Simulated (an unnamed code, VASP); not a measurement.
**One calculation of GaAs, two programs**

File INCAR:

```
  PREC = Accurate
  ENCUT = 520
  EDIFF = 1E-6
  ISMEAR = 0
  SIGMA = 0.1
  LREAL = False
  LASPH = True
  NELM = 100
  ALGO = Normal
  ISIF = 2
  LWAVE = False
  LCHARG = True
  LELF = True
  LVHAR = True
  NBANDS = 16
```

Contents of KPOINTS:

```
Automatic mesh
0
Gamma
  8 8 8
```

POSCAR

```
GaAs
1.0
   -2.4780500000      2.6317040000      1.4848330000
    2.4780500000     -2.6317040000      1.4848330000
    2.4780500000      2.6317040000     -1.4848330000
Ga As
1 1
Direct
    0.6020630000      0.1020630000      0.5000000000
    0.9524160000      0.9524160000      0.0000000000
```

Input for the unnamed code:

```yaml
crystal:
  lattice:
    - [-2.47805, 2.631704, 1.484833]
    - [2.47805, -2.631704, 1.484833]
    - [2.47805, 2.631704, -1.484833]
  atoms:
    - { symbol: Ga, position: [0.602063, 0.102063, 0.5] }
    - { symbol: As, position: [0.952416, 0.952416, 0.0] }
basis:
  ecutwfc: 420
kpoints:
  mp_grid: { grid: [8, 8, 8] }
hamiltonian:
  xc: lda
scf:
  occupations: { method: gaussian, width: 0.1 }
output:
  forces: true
  stress: true
  eigenvalues: true
```

Measurements of this composition are mostly on another form, of space group No. 216.

Alike in both runs: task single point; functional LDA; k mesh 8 × 8 × 8; occupations gaussian, width 0.1 eV; no spin polarisation.

|  | VASP | unnamed code |
| --- | --- | --- |
| version | VASP 6.6.1 | unnamed code |
| potentials or method | VASP PAW LDA potentials, release 64 (Ga_d, As) | scalar-relativistic, plane waves, PAW |
| plane-wave cutoff (eV) | 520 | 420 |
| valence electrons in the cell | 18 | 28 |

VASP gave:

```
gap on the k mesh at the Fermi level (eV)       : none
pressure (GPa)                                  : -5.5
largest component of the traceless stress (GPa) : 0.74
rms of the force components (eV/Å)              : 0.010
```

Problem. Which values does the unnamed code return?

Solution. gap on the k mesh at the Fermi level (eV): none; pressure (GPa): -5.7; largest component of the traceless stress (GPa): 0.73; rms of the force components (eV/Å): 0.011.

Atom by atom the forces differ by 0.001 eV/Å (rms over components). A gap of «none» marks a metal or a gap that the smearing closes. The two sets of potentials don't hold the same shells in valence.
